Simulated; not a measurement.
# CuO (P-1): a series of runs, part 2 of 2

The steps go on from the part before.

## (4) Single point, r2SCAN0 form with a typed share of exact exchange

input.yaml

```yaml
crystal:
  lattice:
    - [2.8795009639, 0.0, 0.0]
    - [0.039072758, 2.8792794796, 0.0]
    - [0.0174953863, 0.0172449008, 5.1763391994]
  atoms:
    - { symbol: Cu, position: [0.0, 0.5, 0.0] }
    - { symbol: Cu, position: [0.5, 0.0, 0.5] }
    - { symbol: O, position: [0.99842397, 0.00167178, 0.7498871] }
    - { symbol: O, position: [0.00157603, 0.99832822, 0.2501129] }
hamiltonian:
  xc: { exchange: r2scan, correlation: r2scan, exx: { coeff: 0.35 } }
  pseudopotentials: { kind: paw }
kpoints:
  mp_grid: { grid: [5, 5, 3] }
scf:
  occupations: { method: fermi_dirac, width: 0.05 }
output:
  forces: true
  stress: true
  eigenvalues: true
```

Potentials or basis: built-in PAW.

The run is started by

```bash
$ dft run input.yaml --threads 2 --pin off --max-ram 5632MiB --backend cpu --events-out ev --progress --plain --runs-dir out
```

Log:

```text
Warning: output.stress: scf.convergence.dr2_threshold = 1e-7 eV (the SCF's general default) is looser than the 4e-10 eV advised for a printed stress (1e-10 eV for each atom of the cell: 4). What an SCF threshold leaves in a stress goes as its square root, and in the free energy as the threshold itself, and one threshold admits the most on a small cell: of the crystals measured, under no hybrid functional and no lock of the moments, on runs that ended without the residual-converged pass, on stresses that held no estimate of that error, the worst erred by over 100 MPa in a component at 1e-7 eV an atom and by under 5 at 1e-10. Set scf.convergence.dr2_threshold to 4e-10 eV or tighter. The threshold is an SCF's pass mark: one that does not reach it within its budget of iterations ends unconverged, or closes short of it on a stop that the run arms, and scf.convergence.dr2_threshold's page says what that costs each kind of run
Warning: output.stress: scf.exx.energy_threshold = 1e-6 eV is looser than the 4e-8 eV advised for a stress under a hybrid functional (1e-8 eV for each atom of the cell: 4). Every SCF of the exchange loop can meet its threshold on dr2 while the loop round them stops early: no threshold on dr2 bounds what that leaves in the stress. Set scf.exx.energy_threshold to 4e-8 eV or tighter. The threshold is the loop's pass mark: a loop that does not reach it within its budget of cycles ends unconverged, and scf.exx.energy_threshold's page has the law
Warning: RAYON_NUM_THREADS=2 ignored (pool sized by the plan → 2); use --threads N
Engine: dft, aarch64-unknown-linux-gnu
Pseudopotentials: kind: paw
Pseudopotential: Cu, paw, valence charge 19, recommended cutoff 500 eV (meta_gga), Cu.paw
Pseudopotential: O, paw, valence charge 6, recommended cutoff 500 eV (meta_gga), O.paw
Functional definition: unnamed
  parameter a_1 = 0.35
  exchange = (1 - a_1)*r2scan_x + a_1*exact_x
  correlation = r2scan_c
Crystal: 4 atoms, lattice volume = 42.916 Å³
Basis set: ecut = 500 eV, 1087 PW (Γ), exchange–correlation on 96×96×160 points (64 copies of the dense FFT grid, shifted against one another)
Bands: 30, of which v1, the nominal top of the filled ones, is band 25 counted from 1 (24 counted from 0)
Symmetry: 2 space group operations
Space group: P-1 (ITA 2), of the structure as read, at distance tolerance 3.5e-5 Å
k-points: 38 of 75
Non-local potential: Cu, projectors of the file, l = 0: 3, l = 1: 2, l = 2: 3, l = 3: 1
Non-local potential: O, projectors of the file, l = 0: 2, l = 1: 2, l = 2: 1
PAW form: soft (Blöchl's): semilocal exchange-correlation on the pseudo side does not see the compensation charge
PAW frozen core: Cu, regenerated for the run's functional, and the local potential with it (the file was generated under x = pbe(κ = 0.804, μ = 0.2195149727645171), c = pbe(β = 0.06672455060314922))
PAW frozen core: O, regenerated for the run's functional, and the local potential with it (the file was generated under x = pbe(κ = 0.804, μ = 0.2195149727645171), c = pbe(β = 0.06672455060314922))
PAW one-centre angular grid: Cu, 590 points (default); XC on 160 Gauss nodes
PAW one-centre angular grid: O, 302 points (default); XC on 160 Gauss nodes
Initial density: superposition of atomic densities (neutral atoms: chi_scale 0, normalization atom), corrected by the library's trained network
Initial wavefunctions: pseudopotential atomic-orbital guess
Functional: x = r2scan, c = r2scan; τ floored in thin density (d = 2e-4 eV/Å³), warm-up for x = 0.65 r2scan + 0.35 exact, c = r2scan; τ floored in thin density (d = 2e-4 eV/Å³)
SCF iter   1: F=—  HF=-14397.298469 eV  |F-HF|=—  |Δ(HF+E_count)|=         —  Δρ=2.46e-2  dr2=1.35e-1  dr2_τ=7.90e-2  ethr=1.77e-3  ⟨swp⟩=9.8  Hψ=5105  notcnv=0
preconditioner: auto → none  [insulator: Δε(μ)=0.238 eV  Ē_g=12.103 eV  σ=0.050 eV  W_gap=0.79  n_scr=16 (ndim 8)  ℏωp=33.1 eV  f_vac=0.039  D(μ)=1.69/eV (n_scr^D=16)]
SCF iter   2: F=—  HF=-14397.351127 eV  |F-HF|=—  |Δ(HF+E_count)|=   5.27e-2  Δρ=2.44e-2  dr2=1.76e-1  dr2_τ=3.42e-3  ethr=2.71e-4  ⟨swp⟩=4.7  Hψ=3680  notcnv=0  defer=6
iter 3 solved again at ethr=1.55e-5 eV; its pass at ethr=2.71e-4 eV (dr2=7.75e-3 eV) is discarded
SCF iter   3: F=—  HF=-14397.308054 eV  |F-HF|=—  |Δ(HF+E_count)|=   4.31e-2  Δρ=6.45e-3  dr2=7.74e-3  dr2_τ=1.08e-3  ethr=1.55e-5  ⟨swp⟩=2.3  Hψ=4942  notcnv=0
SCF iter   4: F=—  HF=-14397.308984 eV  |F-HF|=—  |Δ(HF+E_count)|=   9.29e-4  Δρ=6.28e-3  dr2=1.37e-2  dr2_τ=1.34e-4  ethr=1.55e-5  ⟨swp⟩=2.2  Hψ=2155  notcnv=0  defer=5
SCF iter   5: F=—  HF=-14397.311091 eV  |F-HF|=—  |Δ(HF+E_count)|=   2.11e-3  Δρ=1.09e-2  dr2=4.40e-2  dr2_τ=1.99e-4  ethr=1.55e-5  ⟨swp⟩=3.3  Hψ=2645  notcnv=0  defer=12  recentre
SCF iter   6: F=—  HF=-14397.308150 eV  |F-HF|=—  |Δ(HF+E_count)|=   2.94e-3  Δρ=1.89e-4  dr2=1.07e-5  dr2_τ=8.91e-7  ethr=1.55e-5  ⟨swp⟩=3.2  Hψ=2273  notcnv=0  defer=4
[... 95 lines left out ...]
preconditioner: auto → none  [insulator: Δε(μ)=0.435 eV  Ē_g=16.039 eV  σ=0.050 eV  W_gap=0.50  n_scr=16 (ndim 8)  ℏωp=33.1 eV  f_vac=0.068  D(μ)=0.27/eV (n_scr^D=0)]
SCF iter   2: F=—  HF=-14388.688958 eV  |F-HF|=—  |Δ(HF+E_count)|=   1.48e-8  Δρ=1.76e-5  dr2=1.56e-7  dr2_τ=3.93e-10  ethr=7.79e-11  ⟨swp⟩=4.3  Hψ=3270  notcnv=0  defer=5
SCF iter   3: F=—  HF=-14388.688958 eV  |F-HF|=—  |Δ(HF+E_count)|=   1.41e-8  Δρ=1.39e-6  dr2=7.98e-10  dr2_τ=3.10e-11  ethr=7.79e-11  ⟨swp⟩=3.3  Hψ=2482  notcnv=0  defer=6
SCF iter   4: F=-14388.688958 eV  HF=-14388.688958 eV  |F-HF|=5.11e-10  |Δ(HF+E_count)|=  4.69e-10  Δρ=1.26e-6  dr2=4.83e-10  dr2_τ=1.69e-11  ethr=2.02e-12 (applied; sched 1.00e-12)  ⟨swp⟩=4.0  Hψ=2923  notcnv=0
SCF 7 converged in 4 iterations: F = -14388.688958 eV  dr2 = 4.83e-10
  Residual-converged pass: ⟨swp⟩=3.0  Hψ=2658  notcnv=0  max |occ|·‖R‖ = 2.7e-7 eV (tolerance 2.7e-7 eV)  dr2=4.82e-10  dr2_τ=1.69e-11  dr2_onsite=1.47e-10  max |Δocc| = 1.1e-14
hybrid outer 6: dexx = +4.057e-9 eV, tail = 2.05e-9 eV, Δε = 2.63e-4 eV (about 6.95e-5 eV left of the loop's levels), ΔF = 6.27e-4 eV/Å (tail 2.31e-4)
hybrid SCF converged: 6 outer / 57 inner (+13 warm-up), last move |dexx| = 4.06e-9 eV, tail = 2.05e-9 eV
Stability not checked: this state was not tested for a lower state beside it, because the functional holds exact exchange (a hybrid, or Hartree-Fock), whose exchange loop this test does not read (fock_operator; see scf.lower_state_search)
Free energy (F): -14388.688958 eV
Frozen-core exchange: fock
Harris-Foulkes:  -14388.688958 eV  (|F-HF|=5.11e-10)
Internal energy: -14388.687082 eV  (E = F + TS)
E sigma→0 (E₀):  -14388.688020 eV
Entropy (-TS):   -0.001876 eV (-0.469 meV/atom)
Fermi energy:    10.868367 eV
--- Per-component energies (eV) ---
  E_band       = -1176.765673
  E_kinetic    = 946.180409
  E_local      = -10085.000822  (includes V_loc(G=0)·N_el)
  E_nonlocal   = 901.177457
  E_hartree    = 4394.604813
  E_xc         = -212.469488
  E_vxc        = -302.801698  (∫ρ·V_xc dr)
  E_exx        = -387.197186  (= α·E_x^exact, valence–valence)
  E_paw        = -3389.194296  (= ΣΔE_a)
  E_vpaw       = -667.738450  (= ΣTr[D̂ρ^β])
  E_aug_tail   = 0.002307  (compensation charges beyond the density's cutoff)
  E_vtau       = 16.598075  (kinetic-family band-sum trace: ∫τ·v_τ [+ j·A + Jᵃ·Aᵃ] dr)
  E_ewald      = -6555.698196
  E_core_change = -1.092081  (= ΣΔE_core)
  E_smearing   = -0.001876  (= −TS)
  E_closure    = 0.000000  (closes the sum)
  Σ components = -14388.688958   (vs F -14388.688958, Δ=0.00e0)
--- Forces (eV/Å), atoms counted from 1 ---
  atom   1  Cu     0.00000000     0.00000000     0.00000000
  atom   2  Cu     0.00000000     0.00000000     0.00000000
  atom   3  O      0.00517388    -0.00646883    -0.02435135
  atom   4  O     -0.00517388     0.00646883     0.02435135
  max |Σ_I F_I| component: 0.00e0 eV/Å
--- Stress (GPa, compression-positive) ---
       -3.407120      -0.039132      -0.027749
       -0.039139      -2.312217      -0.014445
       -0.027752      -0.014448      -6.536473
  P = ⅓ Tr σ = -4.0853 GPa (-40.853 kbar)
--- Band table (eV; the first three rows and the last of 38) ---
  k-point 0: bands = ["-113.5352", "-113.4495", "-67.8918", "-67.8735", "-67.8039", "-67.7850", "-67.5500", "-67.4771", "-13.8035", "-12.4208", "-0.1520", "2.8729", "2.9014", "3.9028", "4.3192", "4.4433", "5.1220", "5.2302", "5.3066", "5.3640", "5.5003", "5.5136", "5.7582", "6.4452", "12.0894", "12.1410", "13.9191", "18.9197", "20.7300", "26.7480"]
  k-point 1: bands = ["-113.5352", "-113.4495", "-67.8915", "-67.8735", "-67.8036", "-67.7855", "-67.5500", "-67.4770", "-13.5013", "-12.8173", "0.9225", "3.0092", "3.0355", "3.1286", "4.3199", "4.3459", "4.3751", "4.3992", "5.1340", "5.2202", "5.6061", "5.7198", "6.6452", "6.6731", "11.5765", "11.6113", "15.1667", "17.2030", "23.2206", "26.7835"]
  k-point 2: bands = ["-113.5349", "-113.4491", "-67.8913", "-67.8729", "-67.8104", "-67.7829", "-67.5552", "-67.4767", "-13.5773", "-12.3492", "0.2393", "2.6277", "3.0375", "3.1047", "4.2108", "4.5306", "4.6113", "5.0264", "5.0402", "5.2911", "5.3055", "5.8499", "6.2975", "6.4783", "11.2522", "12.0372", "15.2219", "19.3798", "20.4131", "24.7034"]
  k-point 37: bands = ["-113.5339", "-113.4483", "-67.9074", "-67.8676", "-67.8085", "-67.7813", "-67.5543", "-67.4904", "-12.8064", "-12.3718", "1.6885", "1.7195", "2.4159", "2.7393", "3.6059", "4.1546", "4.7407", "4.9072", "4.9249", "5.3479", "5.5632", "5.8575", "6.0885", "6.6211", "9.5039", "11.4443", "17.1181", "18.3156", "22.6707", "23.9989"]
```

Wall time 2 min (2 threads of Arm Neoverse V1, shared host); peak memory 1.5 GiB.

Results:

```yaml
Free_energy: -14388.6890 eV
Pressure: -4.1 GPa
Largest_force: 0.026 eV/Å
Band_gap_on_the_k_mesh: none (metal or under the smearing width)
```

Forces on the atoms (eV/Å):
```
Cu   0.000  0.000  0.000
Cu   0.000  0.000  0.000
O    0.005 -0.006 -0.024
O   -0.005  0.006  0.024
```

Stress tensor (GPa, compression positive):
```
-3.41 -0.04 -0.03
-0.04 -2.31 -0.01
-0.03 -0.01 -6.54
```

Caveat: the k mesh is coarse (spacing up to 0.44 Å⁻¹), so the values aren't converged, least of all with exact exchange; the run has no spin polarisation; the PAW data sets come from PBE, with cores solved anew for the run's functional, which leaves a small shift of forces and pressure; the thresholds are loose for stress.

## (5) Single point, r2SCAN0 form with a typed share of exact exchange

Changes to input.yaml since step 4:

```diff
@@ -11,3 +11,3 @@
 hamiltonian:
-  xc: { exchange: r2scan, correlation: r2scan, exx: { coeff: 0.35 } }
+  xc: { exchange: r2scan, correlation: r2scan, exx: { coeff: 0.5 } }
   pseudopotentials: { kind: paw }
```

The run is started by

```bash
$ dft run input.yaml --threads 2 --pin off --max-ram 5632MiB --backend cpu --events-out ev --progress --plain --runs-dir out
```

Run time: 2.1 min. Hardware: 2 threads of Arm Neoverse V1, shared host; peak memory 1.5 GiB.

The run converged. Its results:

* Free energy: -14385.1825 eV
* Pressure: -5.4 GPa
* Largest force: 0.055 eV/Å
* Band gap on the k mesh: none (metal or under the smearing width)

Forces in eV/Å, atoms in the order of the input:
```
Cu   0.000  0.000  0.000
Cu   0.000  0.000  0.000
O    0.005 -0.006 -0.054
O   -0.005  0.006  0.054
```

Stress tensor (GPa, compression positive):
```
-4.69 -0.02 -0.03
-0.02 -3.10 -0.02
-0.03 -0.02 -8.29
```

Levels at points of the mesh, in eV from the Fermi level:
| k point | band 23 | band 24 | band 25 | band 26 | band 27 | band 28 |
| --- | --- | --- | --- | --- | --- | --- |
| (0.00, 0.00, 0.00) | -5.99 | -4.98 | 1.57 | 1.62 | 3.70 | 8.75 |

Caveat: the k mesh is coarse (spacing up to 0.44 Å⁻¹), so the values aren't converged, least of all with exact exchange; the pressure holds a Pulay correction of +0.4 GPa for the finite cutoff; the run has no spin polarisation; the PAW data sets come from PBE, with cores solved anew for the run's functional, which leaves a small shift of forces and pressure; the thresholds are loose for stress.

## (6) Overview

| level | share of exact exchange | gap on the mesh (eV) | pressure (GPa) | largest force (eV/Å) |
| --- | --- | --- | --- | --- |
| r2SCAN0 form with a typed share of exact exchange | 0.15 | none | -2.4 | 0.05 |
| r2SCAN0 | 0.25 | none | -3.2 | 0.03 |
| r2SCAN0 form with a typed share of exact exchange | 0.35 | none | -4.1 | 0.03 |
| r2SCAN0 form with a typed share of exact exchange | 0.5 | none | -5.4 | 0.05 |

Alike in all rows: task single point; potentials or basis built-in PAW; no spin polarisation; cell as given; k mesh 5 × 5 × 3; cutoff (eV) 500; smearing fermi-dirac 0.05 eV; the mesh is coarse, so values aren't converged.

Caveats: all runs use coarse meshes; the run has no spin polarisation; the PAW data sets come from PBE, with cores solved anew for the run's functional, which leaves a small shift of forces and pressure; the thresholds are loose for stress.

Absolute energies hang on the potentials; compare differences alone.
